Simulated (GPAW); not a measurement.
# Ti3Al (Fm-3m) in GPAW: further runs, part 2 of 2

GPAW 26.7.0. Earlier steps stand in the parts before.

## 5. Relaxation of cell and atoms, PBEsol, target pressure 10 GPa, at which the enthalpy is minimised

File run.py:

```python
from ase import Atoms
from ase.filters import FrechetCellFilter
from ase.io import write
from ase.optimize import BFGS
from ase.units import GPa
from gpaw import GPAW, PW, setup_paths

setup_paths.insert(0, '.')

atoms = Atoms(['Ti', 'Ti', 'Ti', 'Al'],
              cell=[[0.0, 3.231781, 3.231781],
                    [3.231781, 0.0, 3.231781],
                    [3.231781, 3.231781, 0.0]],
              scaled_positions=[[0.0, 0.0, 0.0],
                                [0.25, 0.25, 0.25],
                                [0.75, 0.75, 0.75],
                                [0.5, 0.5, 0.5]],
              pbc=True)

calc = GPAW(mode=PW(600),
            xc='PBEsol',
            kpts={'size': (7, 7, 7), 'gamma': True},
            occupations={'name': 'fermi-dirac', 'width': 0.05},
            nbands=37,
            convergence={'density': 1e-05, 'forces': 0.0001},
            maxiter=150,
            txt='gpaw.txt')
atoms.calc = calc
opt = BFGS(FrechetCellFilter(atoms, scalar_pressure=10 * GPa), trajectory='relax.traj', logfile='-')
done = opt.run(fmax=0.02, steps=60)
calc.write('gs.gpw')
write('result.traj', atoms)
print('Converged:', done)
print('Cell:', atoms.cell.cellpar().round(4))
print('Volume:', round(atoms.get_volume(), 4))
print(atoms.get_scaled_positions().round(5))
```

Potentials or basis: PAW data sets generated in the run's folder for this functional, pw.

The run is started by

```bash
$ gpaw-setup -f PBEsol Al Ti
$ OMP_NUM_THREADS=1 python run.py
```

gpaw.txt:

```text
__  _  _
 | _ |_)|_||  |
 |__||  | ||/\| - 26.7.0

Input parameters:
  mode=PW(ecut=600.0),
  convergence={'density': 1e-05, 'forces': 0.0001},
  kpts=MonkhorstPack(size=(7, 7, 7), gamma=True),
  maxiter=150,
  nbands=37,
  occupations=Occupations(name='fermi-dirac', width=0.05),
  xc=XC(name='PBEsol')

Diagonalizing LCAO Hamiltonian
Converting LCAO to pw mode

                      Ti

                 Al

            Ti

       Ti

Atoms  # Å, Bohr magnetons
|   | symbol |        x |        y |        z |    initial magnetic moments |
|---|--------|----------|----------|----------|-----------------------------|
| 0 |     Ti | 0.000000 | 0.000000 | 0.000000 | ( 0.0000,  0.0000,  0.0000) |
| 1 |     Ti | 1.615890 | 1.615890 | 1.615890 | ( 0.0000,  0.0000,  0.0000) |
| 2 |     Ti | 4.847671 | 4.847671 | 4.847671 | ( 0.0000,  0.0000,  0.0000) |
| 3 |     Al | 3.231781 | 3.231781 | 3.231781 | ( 0.0000,  0.0000,  0.0000) |

Unit cell  # Å
| periodic |        x |        y |        z |  lengths |    angles |
|----------|----------|----------|----------|----------|-----------|
|      yes | 0.000000 | 3.231781 | 3.231781 | 4.570429 | 60.000000 |
|      yes | 3.231781 | 0.000000 | 3.231781 | 4.570429 | 60.000000 |
|      yes | 3.231781 | 3.231781 | 0.000000 | 4.570429 | 60.000000 |

Number of symmetries: 48
[... 583 lines left out ...]
|  4 |  C4  |  1, 0,-1,  1, 0, 0,  1,-1, 0 |
|  5 |  S6  |  1, 0,-1,  1,-1, 0,  1, 0, 0 |
|  6 |  σ   |  1, 0,-1,  0, 1,-1,  0, 0,-1 |
|  7 |  C3  |  1, 0,-1,  0, 0,-1,  0, 1,-1 |
|  8 |  S6  |  1,-1, 0,  1, 0, 0,  1, 0,-1 |
[... 234 lines left out ...]
Stress tensor  # eV/Ang^3
|         x |         y |         z |
|-----------|-----------|-----------|
| -0.071770 | -0.000000 | -0.000000 |
| -0.000000 | -0.071770 |  0.000000 |
| -0.000000 |  0.000000 | -0.071770 |

Forces  # eV/Ang
|        x |       y |        z |
|----------|---------|----------|
| -0.00000 | 0.00000 | -0.00000 |  # Ti   0
|  0.00000 | 0.00000 |  0.00000 |  # Ti   1
| -0.00000 | 0.00000 | -0.00000 |  # Ti   2
| -0.00000 | 0.00000 | -0.00000 |  # Al   3

Interpolating wave functions to new cell
[... 7 lines left out ...]
       Ti

Atoms  # Å, Bohr magnetons
|   | symbol |         x |        y |        z |    initial magnetic moments |
|---|--------|-----------|----------|----------|-----------------------------|
| 0 |     Ti | -0.000000 | 0.000000 | 0.000000 | ( 0.0000,  0.0000,  0.0000) |
| 1 |     Ti |  1.554354 | 1.554354 | 1.554354 | ( 0.0000,  0.0000,  0.0000) |
| 2 |     Ti |  4.663062 | 4.663062 | 4.663062 | ( 0.0000,  0.0000,  0.0000) |
| 3 |     Al |  3.108708 | 3.108708 | 3.108708 | ( 0.0000,  0.0000,  0.0000) |

Unit cell  # Å
| periodic |         x |         y |        z |  lengths |    angles |
|----------|-----------|-----------|----------|----------|-----------|
|      yes | -0.000000 |  3.108708 | 3.108708 | 4.396377 | 60.000000 |
|      yes |  3.108708 | -0.000000 | 3.108708 | 4.396377 | 60.000000 |
|      yes |  3.108708 |  3.108708 | 0.000000 | 4.396377 | 60.000000 |

Number of symmetries: 48
Symmetry operations  # r_c * U_cc + t_c -> r_c
|    | kind |            matrix            |
|----|------|------------------------------|
|  0 |  σ   |  1, 0, 0,  1, 0,-1,  1,-1, 0 |
|  1 |  C2  |  1, 0, 0,  1,-1, 0,  1, 0,-1 |
|  2 |  E   |  1, 0, 0,  0, 1, 0,  0, 0, 1 |
|  3 |  σ   |  1, 0, 0,  0, 0, 1,  0, 1, 0 |
|  4 |  C4  |  1, 0,-1,  1, 0, 0,  1,-1, 0 |
|  5 |  S6  |  1, 0,-1,  1,-1, 0,  1, 0, 0 |
|  6 |  σ   |  1, 0,-1,  0, 1,-1,  0, 0,-1 |
|  7 |  C3  |  1, 0,-1,  0, 0,-1,  0, 1,-1 |
|  8 |  S6  |  1,-1, 0,  1, 0, 0,  1, 0,-1 |
[... 239 lines left out ...]
Forces  # eV/Ang
|        x |        y |        z |
|----------|----------|----------|
| -0.00000 |  0.00000 | -0.00000 |  # Ti   0
|  0.00000 | -0.00000 | -0.00000 |  # Ti   1
|  0.00000 |  0.00000 | -0.00000 |  # Ti   2
| -0.00000 | -0.00000 |  0.00000 |  # Al   3

# Writing to gs.gpw (mode='')
```

stdout:

```text
Step          Energy          fmax
BFGS:    0      -21.954866        1.586973
BFGS:    1      -22.050401        1.373751
BFGS:    2      -22.297559        0.139115
BFGS:    3      -22.303135        0.010231
Converged: True
Cell: [ 4.3964  4.3964  4.3964 60.     60.     60.    ]
Volume: 60.0855
[[0.   0.   0.  ]
 [0.25 0.25 0.25]
 [0.75 0.75 0.75]
 [0.5  0.5  0.5 ]]
```

Wall time 2.1 min (1 thread of Arm Neoverse V2, shared host); peak memory 0.25 GiB.

Results:

```yaml
Free_energy: -26.0534 eV
Relaxed_volume: 15.02 Å³/atom
Relaxed_cell: a = 4.396 Å, b = 4.396 Å, c = 4.396 Å, α = 60.00°, β = 60.00°, γ = 60.00°
Space_group_after_relaxing_to_0.05_Å: Fm-3m (No. 225)
Energy_change_on_relaxing_the_enthalpy_is_what_falls: +27.7 meV/atom
Ionic_steps: 4
Pressure_after_relaxing: 9.9 GPa
Band_gap_on_the_k_mesh: none (metal or under the smearing width)
```

Step by step:
```tsv
step	energy change (eV)	largest force (eV/Å)	pressure (GPa)	volume (Å³)
1	0.0000	0.0000	-5.07	67.51
2	-0.0251	0.0000	-3.27	66.37
3	0.1538	0.0000	11.50	59.48
4	0.1109	0.0000	9.89	60.09
```

Final structure:
```cif
data_structure
_symmetry_space_group_name_H-M 'P 1'
_symmetry_Int_Tables_number 1
_cell_length_a 4.3964
_cell_length_b 4.3964
_cell_length_c 4.3964
_cell_angle_alpha 60.000
_cell_angle_beta 60.000
_cell_angle_gamma 60.000
_cell_volume 60.09
loop_
_atom_site_label
_atom_site_type_symbol
_atom_site_fract_x
_atom_site_fract_y
_atom_site_fract_z
_atom_site_occupancy
Ti1 Ti 0.00000 0.00000 0.00000 1
Ti2 Ti 0.25000 0.25000 0.25000 1
Ti3 Ti 0.75000 0.75000 0.75000 1
Al1 Al 0.50000 0.50000 0.50000 1
```

Levels at points of the mesh, in eV from the Fermi level:
```csv
k point,band 16,band 17,band 18,band 19,band 20,band 21,band 22,band 23,band 24,band 25
"(0.00, 0.00, 0.00)",-1.90,-1.90,-1.90,0.05,0.05,0.05,2.56,2.56,2.56,3.31
```

Caveat: the real-space grid changes only in steps as the cell moves.

## 6. Relaxation of cell and atoms, PBEsol, target pressure 20 GPa, at which the enthalpy is minimised

run.py: that of step 5 with these lines changed.

```diff
@@ -28,3 +28,3 @@
 atoms.calc = calc
-opt = BFGS(FrechetCellFilter(atoms, scalar_pressure=10 * GPa), trajectory='relax.traj', logfile='-')
+opt = BFGS(FrechetCellFilter(atoms, scalar_pressure=20 * GPa), trajectory='relax.traj', logfile='-')
 done = opt.run(fmax=0.02, steps=60)
```

Potentials or basis: PAW data sets generated in the run's folder for this functional, pw.

The run is started by

```bash
$ gpaw-setup -f PBEsol Al Ti
$ OMP_NUM_THREADS=1 python run.py
```

It took 2.1 min on 1 thread of Arm Neoverse V2, shared host; peak memory 0.25 GiB.

Results (log left out):

* Free energy: -25.7256 eV
* Relaxed volume: 14.17 Å³/atom
* Relaxed cell: a = 4.312 Å, b = 4.312 Å, c = 4.312 Å, α = 60.00°, β = 60.00°, γ = 60.00°
* Space group after relaxing (to 0.05 Å): Fm-3m (No. 225)
* Energy change on relaxing (the enthalpy is what falls): +109.2 meV/atom
* Ionic steps: 4
* Pressure after relaxing: 19.9 GPa
* Band gap on the k mesh: none (metal or under the smearing width)

The path:
| step | energy change (eV) | largest force (eV/Å) | pressure (GPa) | volume (Å³) |
| --- | --- | --- | --- | --- |
| 1 | 0.0000 | 0.0000 | -5.07 | 67.51 |
| 2 | -0.0348 | 0.0000 | -2.00 | 65.63 |
| 3 | 0.4653 | 0.0000 | 20.66 | 56.48 |
| 4 | 0.4368 | 0.0000 | 19.94 | 56.70 |

Final structure:
```cif
data_structure
_symmetry_space_group_name_H-M 'P 1'
_symmetry_Int_Tables_number 1
_cell_length_a 4.3121
_cell_length_b 4.3121
_cell_length_c 4.3121
_cell_angle_alpha 60.000
_cell_angle_beta 60.000
_cell_angle_gamma 60.000
_cell_volume 56.70
loop_
_atom_site_label
_atom_site_type_symbol
_atom_site_fract_x
_atom_site_fract_y
_atom_site_fract_z
_atom_site_occupancy
Ti1 Ti 0.00000 0.00000 0.00000 1
Ti2 Ti 0.25000 0.25000 0.25000 1
Ti3 Ti 0.75000 0.75000 0.75000 1
Al1 Al 0.50000 0.50000 0.50000 1
```

Levels at points of the mesh, in eV from the Fermi level:
```tsv
k point	band 16	band 17	band 18	band 19	band 20	band 21	band 22	band 23
(0.00, 0.00, 0.00)	-2.01	-2.01	-2.01	0.07	0.07	0.07	2.73	2.73
```

Caveat: the real-space grid changes only in steps as the cell moves; the volume moved by over 15 % at a fixed basis, so the end points are rough.

## 7. Relaxation of cell and atoms, PBEsol, target pressure 30 GPa, at which the enthalpy is minimised

run.py: that of step 6 with these lines changed.

```diff
@@ -28,3 +28,3 @@
 atoms.calc = calc
-opt = BFGS(FrechetCellFilter(atoms, scalar_pressure=20 * GPa), trajectory='relax.traj', logfile='-')
+opt = BFGS(FrechetCellFilter(atoms, scalar_pressure=30 * GPa), trajectory='relax.traj', logfile='-')
 done = opt.run(fmax=0.02, steps=60)
```

The run is started by

```bash
$ gpaw-setup -f PBEsol Al Ti
$ OMP_NUM_THREADS=1 python run.py
```

Wall time 2.5 min (1 thread of Arm Neoverse V2, shared host); peak memory 0.25 GiB.

Results (log left out):

```yaml
Free_energy: -25.2923 eV
Relaxed_volume: 13.50 Å³/atom
Relaxed_cell: a = 4.242 Å, b = 4.242 Å, c = 4.242 Å, α = 60.00°, β = 60.00°, γ = 60.00°
Space_group_after_relaxing_to_0.05_Å: Fm-3m (No. 225)
Energy_change_on_relaxing_the_enthalpy_is_what_falls: +217.2 meV/atom
Ionic_steps: 5
Pressure_after_relaxing: 30.0 GPa
Band_gap_on_the_k_mesh: none (metal or under the smearing width)
```

The path:
| step | energy change (eV) | largest force (eV/Å) | pressure (GPa) | volume (Å³) |
| --- | --- | --- | --- | --- |
| 1 | 0.0000 | 0.0000 | -5.07 | 67.51 |
| 2 | -0.0377 | 0.0000 | -0.69 | 64.89 |
| 3 | 0.5543 | 0.0000 | 22.87 | 55.85 |
| 4 | 0.9073 | 0.0000 | 30.79 | 53.79 |
| 5 | 0.8689 | 0.0000 | 29.98 | 53.99 |

Final structure:
```
Ti Al
1.0
     0.00000    2.99982    2.99982
     2.99982    0.00000    2.99982
     2.99982    2.99982    0.00000
Ti Al
3 1
Direct
  0.00000 0.00000 0.00000
  0.25000 0.25000 0.25000
  0.75000 0.75000 0.75000
  0.50000 0.50000 0.50000
```

Levels at points of the mesh, in eV from the Fermi level:
```csv
k point,band 17,band 18,band 19,band 20,band 21,band 22
"(0.00, 0.00, 0.00)",-2.10,-2.10,0.09,0.09,0.09,2.88
```

Caveat: the real-space grid changes only in steps as the cell moves; the volume moved by over 15 % at a fixed basis, so the end points are rough.

## 8. Summary

```csv
cell,target pressure,gap on the mesh (eV),pressure (GPa)
relaxed,-,none,0.0
relaxed to 2 GPa,2 GPa,none,2.0
relaxed to 5 GPa,5 GPa,none,5.0
relaxed to 10 GPa,10 GPa,none,9.9
relaxed to 20 GPa,20 GPa,none,19.9
relaxed to 30 GPa,30 GPa,none,30.0
```

Alike in all rows: task relaxation of cell and atoms; level PBEsol; potentials or basis PAW data sets generated in the run's folder for this functional, pw; no spin polarisation; k mesh 7 × 7 × 7; cutoff (eV) 600; smearing fermi-dirac 0.05 eV.

Caveats: the real-space grid changes only in steps as the cell moves; the volume moved by over 15 % at a fixed basis, so the end points are rough (some runs).

Total energies depend on the potentials used, so only differences within one code and one set of settings carry meaning.
